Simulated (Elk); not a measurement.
# Ta (Im-3m) in Elk: further runs

The runs below take Ta through equation of state, with PBEsol.

Program: Elk 11.2.3 (patched build). These are calculated values, not measurements. Logs are shortened: lines on timing, memory, paths and dates and some standing lists are left out, and cuts for length are marked.

**Measured values to compare with.**

From “Refinement of the equation of state of tantalum”, 2004, arxiv:cond-mat/0403080, for a bulk crystal of Ta: bulk modulus 194 GPa.

How close the calculation comes is told below.

**1. The crystal as given**

The structure is cubic, space group Im-3m (No. 229). Conventional cell: a = 3.303 Å, b = 3.303 Å, c = 3.303 Å, α = 90.00°, β = 90.00°, γ = 90.00°. Ta (site symmetry m-3m) has 8 Ta at 2.86 Å as nearest neighbours.

**2. Equation of state, PBEsol, 16.93 Å³/atom (volume scaled by 0.94)**

elk.in reads:

```
tasks
  0

xctype
  22

rgkmax
  10.0

gmaxvr
  20.0

lmaxapw
  10

lmaxo
  8

nrmtscf
  1.5

nxlo
  2

lorbcnd
  .true.

nempty
  8

epspot
  1e-06

epsengy
  1e-05

maxscl
  120

stype
  3

swidth
  0.001837466

tforce
  .true.

sppath
  './'

avec
  -3.05676608189 3.05676608189 3.05676608189
  3.05676608189 -3.05676608189 3.05676608189
  3.05676608189 3.05676608189 -3.05676608189

atoms
  1
  'Ta.in'
  1
  0.0000000000 0.0000000000 0.0000000000   0.000 0.000 0.000

ngridk
  11 11 11
```

Ta.in reads:

```
 'Ta'                                       : spsymb
 'tantalum'                                 : spname
  -73.0000                                  : spzn
   329847.8435                              : spmass
  0.234082E-06    2.5300    44.8877    700    : rminsp, rmt, rmaxsp, nrmt
  21                                        : nstsp
   1   0   1   2.00000  T                   : nsp, lsp, ksp, occsp, spcore
   2   0   1   2.00000  T
   2   1   1   2.00000  T
   2   1   2   4.00000  T
   3   0   1   2.00000  T
   3   1   1   2.00000  T
   3   1   2   4.00000  T
   3   2   2   4.00000  T
   3   2   3   6.00000  T
   4   0   1   2.00000  T
   4   1   1   2.00000  T
   4   1   2   4.00000  T
   4   2   2   4.00000  T
   4   2   3   6.00000  T
   4   3   3   6.00000  F
   4   3   4   8.00000  F
   5   0   1   2.00000  F
   5   1   1   2.00000  F
   5   1   2   4.00000  F
   5   2   2   3.00000  F
   6   0   1   2.00000  F
   1                                        : apword
    0.1500   0  F                           : apwe0, apwdm, apwve
   0                                        : nlx
   7                                        : nlorb
   0   2                                    : lorbl, lorbord
    0.1500   0  F                           : lorbe0, lorbdm, lorbve
    0.1500   1  F
   1   2                                    : lorbl, lorbord
    0.1500   0  F                           : lorbe0, lorbdm, lorbve
    0.1500   1  F
   2   2                                    : lorbl, lorbord
    0.1500   0  F                           : lorbe0, lorbdm, lorbve
    0.1500   1  F
   3   2                                    : lorbl, lorbord
    0.1500   0  F                           : lorbe0, lorbdm, lorbve
    0.1500   1  F
   3   2                                    : lorbl, lorbord
    0.1500   0  F                           : lorbe0, lorbdm, lorbve
   -0.8655   0  T
   0   2                                    : lorbl, lorbord
    0.1500   0  F                           : lorbe0, lorbdm, lorbve
   -2.6690   0  T
   1   2                                    : lorbl, lorbord
    0.1500   0  F                           : lorbe0, lorbdm, lorbve
   -1.3498   0  T
```

Potentials or basis: APW+lo converged.

Started as:

```console
OMP_NUM_THREADS=2 elk
```

INFO.OUT:

```text
┌─────────────────────────┐
│ Elk code version 11.2.3 │
└─────────────────────────┘

All units are atomic (Hartree, Bohr, etc.)

┌─────────────────────────────────────────────────┐
│ Ground-state run starting from atomic densities │
└─────────────────────────────────────────────────┘

Lattice vectors :
  -3.056766082       3.056766082       3.056766082
   3.056766082      -3.056766082       3.056766082
   3.056766082       3.056766082      -3.056766082

Reciprocal lattice vectors :
 -0.1961946629E-16   1.027750430       1.027750430
   1.027750430     -0.1961946629E-16   1.027750430
   1.027750430       1.027750430     -0.1961946629E-16

Unit cell volume      :    114.2474745
Brillouin zone volume :    2.171165836

Muffin-tin inner radius fraction :   0.1000000000E-01

Nuclei treated as point charges

Species : 1 (Ta)
 parameters loaded from : Ta.in
 name : tantalum
 nuclear charge    :   -73.00000000
 electronic charge :    73.00000000
 atomic mass :    329847.8435
 muffin-tin radius :    2.530000000
 number of radial points in muffin-tin :   1049
 inner part over the whole radius :   0.9954742359E-02
 number on inner part of muffin-tin    :    758
 approximate nuclear radius :   0.1005189763E-03
 number of mesh points to nuclear radius :    409
 atomic positions (lattice), magnetic fields (Cartesian) :
  1 :   0.00000000  0.00000000  0.00000000    0.00000000  0.00000000  0.00000000

Total number of atoms per unit cell :    1
Total muffin-tin volume :    67.83442887
 ratio of muffin-tin to unit cell volume :   0.5937499202

Spin treatment :
 spin-unpolarised

Number of Bravais lattice symmetries :   48
Number of crystal symmetries         :   48
Crystal has inversion symmetry
Real symmetric eigensolver will be used

k-point grid :     11    11    11
k-point offset :    0.000000000       0.000000000       0.000000000
k-point set is reduced with full crystal symmetry group
Total number of k-points :       56

Muffin-tin radius times maximum |G+k| :    10.00000000
 using average radius
Maximum |G+k| for APW functions       :    3.952569170
Maximum (1/2)|G+k|²                   :    7.811401522
Maximum |G| for potential and density :    20.00000000
Constant for pseudocharge density :   13
 order of it for each species :   20
 order of it for pair densities of each species (exact exchange by exxq0 0: 22) :   19
Radial integration step length :    1

G-vector grid sizes :     35    35    35
Number of G-vectors :    15587

Maximum angular momentum used for
 APW functions            :   10
 outer part of muffin-tin :    8
 inner part of muffin-tin :    2

Total nuclear charge    :   -73.00000000
Total core charge       :    46.00000000
Total valence charge    :    27.00000000
Total excess charge     :    0.000000000
Total electronic charge :    73.00000000

Effective Wigner radius, rₛ :   0.7202418949

Number of empty states         :      8
Total number of valence states :     22
Total number of core states    :     46

Conduction state local-orbitals added automatically
Third-order local-orbitals added for an l without core states : F
Total number of local-orbitals :    128

Exchange-correlation functional :     22     0     0
 PBEsol, Phys. Rev. Lett. 100, 136406 (2008)
 gradient requirement :    1
 generalised gradient approximation (GGA)

Smearing type :    3
[... 16 lines left out ...]

Energies :
 Fermi                       :     0.30653993244448
 sum of occupied eigenvalues :     -9555.1766859625
 electron kinetic            :      17529.559303762
 core electron kinetic       :      16945.309026255
 Coulomb                     :     -32838.759464409
 Coulomb potential           :     -26672.348682532
 nuclear-nuclear             :     -1586.1104949549
 electron-nuclear            :     -35866.611740906
 Madelung                    :     -19502.585123143
 xc potential                :     -412.38730719216
 exchange                    :     -307.76892105826
 correlation                 :     -4.9562685550896
 electron entropic           :    -0.23040880717800E-03
 total energy                :     -15621.925580669

Density of states at Fermi energy :    18.47481642
 (states/Hartree/unit cell)

Estimated indirect band gap :   0.3933658297E-02
 from k-point 3 to k-point 24
Estimated direct band gap   :   0.1268658515E-01
 at k-point 3

Charges :
 core                        :    46.00000000
 valence                     :    27.00000000
 interstitial                :    1.961251443
 muffin-tins (core leakage)
  species : 1 (Ta)
   atom 1                    :    71.03874856     (  0.5007621553E-06)
 total in muffin-tins        :    71.03874856
 total calculated charge     :    73.00010146
 total charge                :    73.00000000
 error                       :   0.1014585249E-03

┌─────────────────┐
│ Loop number : 2 │
└─────────────────┘

Energies :
 Fermi                       :     0.30823773115836
 sum of occupied eigenvalues :     -9555.1679635840
 electron kinetic            :      17529.546550849
 core electron kinetic       :      16945.241846694
 Coulomb                     :     -32838.913735443
 Coulomb potential           :     -26672.265637251
 nuclear-nuclear             :     -1586.1104949549
 electron-nuclear            :     -35867.002109097
 Madelung                    :     -19502.780916817
 xc potential                :     -412.44887718180
 exchange                    :     -307.77573704907
 correlation                 :     -4.9563250823159
 electron entropic           :    -0.22902412375255E-03
 total energy                :     -15622.099475749

Density of states at Fermi energy :    18.27837790
 (states/Hartree/unit cell)

Estimated indirect band gap :   0.4053793811E-02
 from k-point 3 to k-point 24
Estimated direct band gap   :   0.1270888293E-01
 at k-point 3

Charges :
 core                        :    46.00000000
 valence                     :    27.00000000
 interstitial                :    1.959878361
 muffin-tins (core leakage)
  species : 1 (Ta)
   atom 1                    :    71.04012164     (  0.4984301114E-06)
 total in muffin-tins        :    71.04012164
 total calculated charge     :    73.00010152
 total charge                :    73.00000000
 error                       :   0.1015177216E-03

RMS change in Kohn-Sham potential (target) :   0.1189818215     (  0.1000000000E-05)
Absolute change in total energy (target)   :   0.1738950802     (  0.1000000000E-04)

[... 13 loops left out; their totals and residuals stand in TOTENERGY.OUT and RMSDVS.OUT ...]

┌──────────────────┐
│ Loop number : 16 │
└──────────────────┘

Energies :
 Fermi                       :     0.50865271387286
 sum of occupied eigenvalues :     -9545.1321842032
 electron kinetic            :      17535.319605790
 core electron kinetic       :      16946.064281042
 Coulomb                     :     -32843.816403510
 Coulomb potential           :     -26668.256897545
 nuclear-nuclear             :     -1586.1104949549
 electron-nuclear            :     -35880.782709804
 Madelung                    :     -19509.687954738
 xc potential                :     -412.19489244782
 exchange                    :     -308.02296798132
 correlation                 :     -4.9582727697759
 electron entropic           :    -0.23152503244981E-03
 total energy                :     -15621.478269997

Density of states at Fermi energy :    17.62838942
 (states/Hartree/unit cell)

Estimated indirect band gap :   0.4715447109E-02
 from k-point 34 to k-point 28
Estimated direct band gap   :   0.1407198394E-01
 at k-point 3

Charges :
 core                        :    46.00000000
 valence                     :    27.00000000
 interstitial                :    1.876514785
 muffin-tins (core leakage)
  species : 1 (Ta)
   atom 1                    :    71.12348522     (  0.4058729175E-06)
 total in muffin-tins        :    71.12348522
 total calculated charge     :    73.00010249
 total charge                :    73.00000000
 error                       :   0.1024939062E-03

RMS change in Kohn-Sham potential (target) :   0.8764675828E-08 (  0.1000000000E-05)
Absolute change in total energy (target)   :   0.9319001038E-05 (  0.1000000000E-04)

Convergence targets achieved

┌──────────────────┐
│ Loop number : 17 │
└──────────────────┘

Energies :
 Fermi                       :     0.50865271391289
 sum of occupied eigenvalues :     -9545.1321843562
 electron kinetic            :      17535.319605655
 core electron kinetic       :      16946.064280924
 Coulomb                     :     -32843.816403520
 Coulomb potential           :     -26668.256897490
 nuclear-nuclear             :     -1586.1104949549
 electron-nuclear            :     -35880.782709903
 Madelung                    :     -19509.687954775
 xc potential                :     -412.19489252120
 exchange                    :     -308.02296798277
 correlation                 :     -4.9582727697146
 electron entropic           :    -0.23152504426010E-03
 total energy                :     -15621.478270143

Density of states at Fermi energy :    17.62839084
 (states/Hartree/unit cell)

Estimated indirect band gap :   0.4715446227E-02
 from k-point 34 to k-point 28
Estimated direct band gap   :   0.1407198410E-01
 at k-point 3

Charges :
 core                        :    46.00000000
 valence                     :    27.00000000
 interstitial                :    1.876514777
 muffin-tins (core leakage)
  species : 1 (Ta)
   atom 1                    :    71.12348522     (  0.4058747862E-06)
 total in muffin-tins        :    71.12348522
 total calculated charge     :    73.00010249
 total charge                :    73.00000000
 error                       :   0.1024939042E-03

┌──────────────────────────────┐
│ Self-consistent loop stopped │
└──────────────────────────────┘

Wrote STATE.OUT

Warning : forces can be off the total's slope at a low rgkmax or by a GGA

Forces :
 species :    1 (Ta)
  atom :    1
   Hellmann-Feynman          :     0.00000000   -0.00000000   -0.00000000
   IBS                       :     0.00000000    0.00000000    0.00000000
   total force               :     0.00000000    0.00000000    0.00000000
   total magnitude           :     0.00000000
```

Run time: 19 s. Hardware: 2 threads of Arm Neoverse V1, shared host; peak memory 0.09 GiB.

What came out:

* Free energy: -425082.0789 eV
* Band gap on the k mesh: none (metal or under the smearing width)
* Density of states at the Fermi level: 0.65 states/eV per cell

**3. Equation of state, PBEsol, 17.29 Å³/atom (volume scaled by 0.96)**

elk.in: that of step 2 with these lines changed.

```diff
@@ -52,5 +52,5 @@
 avec
-  -3.05676608189 3.05676608189 3.05676608189
-  3.05676608189 -3.05676608189 3.05676608189
-  3.05676608189 3.05676608189 -3.05676608189
+  -3.07829331278 3.07829331278 3.07829331278
+  3.07829331278 -3.07829331278 3.07829331278
+  3.07829331278 3.07829331278 -3.07829331278
```

Ta.in is that of step 2.

Potentials or basis: APW+lo converged.

Started as:

```console
OMP_NUM_THREADS=2 elk
```

It took 20 s on 2 threads of Arm Neoverse V1, shared host; peak memory 0.09 GiB.

Results (log left out):

```
Free energy                          : -425082.0940 eV
Band gap on the k mesh               : none (metal or under the smearing width)
Density of states at the Fermi level : 0.64 states/eV per cell
```

**4. Equation of state, PBEsol, 17.65 Å³/atom (volume scaled by 0.98)**

elk.in: that of step 3 with these lines changed.

```diff
@@ -52,5 +52,5 @@
 avec
-  -3.07829331278 3.07829331278 3.07829331278
-  3.07829331278 -3.07829331278 3.07829331278
-  3.07829331278 3.07829331278 -3.07829331278
+  -3.09952359286 3.09952359286 3.09952359286
+  3.09952359286 -3.09952359286 3.09952359286
+  3.09952359286 3.09952359286 -3.09952359286
```

Ta.in is that of step 3.

Started as:

```console
OMP_NUM_THREADS=2 elk
```

Run time: 20 s. Hardware: 2 threads of Arm Neoverse V1, shared host; peak memory 0.09 GiB.

The run converged. Its results:

```
Free energy                          : -425082.0982 eV
Band gap on the k mesh               : none (metal or under the smearing width)
Density of states at the Fermi level : 0.71 states/eV per cell
```

**5. Equation of state, PBEsol, 18.01 Å³/atom**

elk.in: that of step 4 with these lines changed.

```diff
@@ -52,5 +52,5 @@
 avec
-  -3.09952359286 3.09952359286 3.09952359286
-  3.09952359286 -3.09952359286 3.09952359286
-  3.09952359286 3.09952359286 -3.09952359286
+  -3.12046695507 3.12046695507 3.12046695507
+  3.12046695507 -3.12046695507 3.12046695507
+  3.12046695507 3.12046695507 -3.12046695507
```

Ta.in is that of step 4.

Started as:

```console
OMP_NUM_THREADS=2 elk
```

Wall time 20 s (2 threads of Arm Neoverse V1, shared host); peak memory 0.09 GiB.

Results (log left out):

```yaml
Free_energy: -425082.0927 eV
Band_gap_on_the_k_mesh: none (metal or under the smearing width)
Density_of_states_at_the_Fermi_level: 0.85 states/eV per cell
```

**6. Equation of state, PBEsol, 18.37 Å³/atom (volume scaled by 1.02)**

elk.in: that of step 5 with these lines changed.

```diff
@@ -52,5 +52,5 @@
 avec
-  -3.12046695507 3.12046695507 3.12046695507
-  3.12046695507 -3.12046695507 3.12046695507
-  3.12046695507 3.12046695507 -3.12046695507
+  -3.14113290133 3.14113290133 3.14113290133
+  3.14113290133 -3.14113290133 3.14113290133
+  3.14113290133 3.14113290133 -3.14113290133
```

Ta.in is that of step 5.

Potentials or basis: APW+lo converged.

Started as:

```console
OMP_NUM_THREADS=2 elk
```

Wall time 20 s (2 threads of Arm Neoverse V1, shared host); peak memory 0.1 GiB.

Results (log left out):

```yaml
Free_energy: -425082.0787 eV
Band_gap_on_the_k_mesh: none (metal or under the smearing width)
Density_of_states_at_the_Fermi_level: 1.03 states/eV per cell
```

**7. Equation of state, PBEsol, 18.73 Å³/atom (volume scaled by 1.04)**

elk.in: that of step 6 with these lines changed.

```diff
@@ -52,5 +52,5 @@
 avec
-  -3.14113290133 3.14113290133 3.14113290133
-  3.14113290133 -3.14113290133 3.14113290133
-  3.14113290133 3.14113290133 -3.14113290133
+  -3.16153043977 3.16153043977 3.16153043977
+  3.16153043977 -3.16153043977 3.16153043977
+  3.16153043977 3.16153043977 -3.16153043977
```

Ta.in is that of step 6.

Started as:

```console
OMP_NUM_THREADS=2 elk
```

Run time: 20 s. Hardware: 2 threads of Arm Neoverse V1, shared host; peak memory 0.1 GiB.

Results (log left out):

```
Free energy                          : -425082.0570 eV
Band gap on the k mesh               : none (metal or under the smearing width)
Density of states at the Fermi level : 1.19 states/eV per cell
```

**8. Equation of state, PBEsol, 19.09 Å³/atom (volume scaled by 1.06)**

elk.in: that of step 7 with these lines changed.

```diff
@@ -52,5 +52,5 @@
 avec
-  -3.16153043977 3.16153043977 3.16153043977
-  3.16153043977 -3.16153043977 3.16153043977
-  3.16153043977 3.16153043977 -3.16153043977
+  -3.18166811932 3.18166811932 3.18166811932
+  3.18166811932 -3.18166811932 3.18166811932
+  3.18166811932 3.18166811932 -3.18166811932
```

Ta.in is that of step 7.

Started as:

```console
OMP_NUM_THREADS=2 elk
```

Wall time 20 s (2 threads of Arm Neoverse V1, shared host); peak memory 0.1 GiB.

Results (log left out):

```
Free energy                          : -425082.0282 eV
Band gap on the k mesh               : none (metal or under the smearing width)
Density of states at the Fermi level : 1.33 states/eV per cell
```

**9. Equation of state, PBEsol**

Potentials or basis: APW+lo converged.

This step only gathers the single runs of the series.

What came out:

* Equilibrium volume: 17.62 Å³/atom
* Bulk modulus: 212 GPa
* Pressure derivative of the bulk modulus: 4.4

Energy against volume, from the lowest point:
| volume (Å³/atom) | energy (meV/atom) |
| --- | --- |
| 16.930 | 19.24 |
| 17.290 | 4.19 |
| 17.650 | 0.00 |
| 18.010 | 5.44 |
| 18.371 | 19.49 |
| 18.731 | 41.21 |
| 19.091 | 70.03 |

Spin-orbit coupling is left out, which matters for the levels of Ta.

**10. How close it comes**

Step 9. Measured bulk modulus of Ta: 194 GPa (quoted in “Refinement of the equation of state of tantalum”, 2004, arxiv:cond-mat/0403080). This calculation gives 212 GPa (+9.0 %). The fit is for a static lattice scaled at fixed shape and fixed fractional positions.
